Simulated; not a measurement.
Runs of the program on TiMo. The structure is orthorhombic, space group Cmmm (No. 65). The conventional cell has a = 3.187 Å, b = 4.721 Å, c = 4.251 Å, α = 90.00°, β = 90.00°, γ = 90.00°. Around Mo (site symmetry mmm) lie 4 Ti at 2.66 Å and 4 Mo at 2.85 Å. Ti (site symmetry mmm) has 4 Mo at 2.66 Å and 4 Ti at 2.85 Å as nearest neighbours. The cell comes from a database or a generator and needn't be the stable form of this composition.

```csv
level,spin,k mesh,cutoff (eV),mesh quality,gap on the mesh (eV),pressure (GPa)
LDA,off,6 × 6 × 4,420,coarse,none,-11.4
r2SCAN,"SOC, no magnetisation",10 × 10 × 6,500,not flagged,none,-1.9
PBEsol,off,6 × 6 × 4,420,coarse,none,-6.5
r2SCAN,off,6 × 6 × 4,500,coarse,none,-1.9
r2SCAN,off,10 × 10 × 6,500,not flagged,none,(a)
```

Alike in all rows: task band structure; potentials or basis built-in PAW; cell as given; smearing fermi-dirac 0.05 eV.

Task: Estimate the missing entries.

Result: (a) -2.0.

Caveats: some runs use coarse meshes; the PAW data sets come from PBE, with cores solved anew for the run's functional, which leaves a small shift of forces and pressure.

A k mesh can miss the band edges, and rows without SOC leave out spin-orbit coupling on Mo.

A gap of «none» marks a metal or a gap under the smearing width.

Wall times with 2 atoms in the input: PBEsol band structure, 1.8 s; LDA band structure, 2.3 s; r2SCAN band structure (2 runs), 3.4 to 7.7 s each; r2SCAN band structure with spin-orbit coupling, 47 s. They ran on 2 threads of Arm Neoverse V2. Each time covers all that its run computed. The hosts were shared with other jobs. The program was a development build.
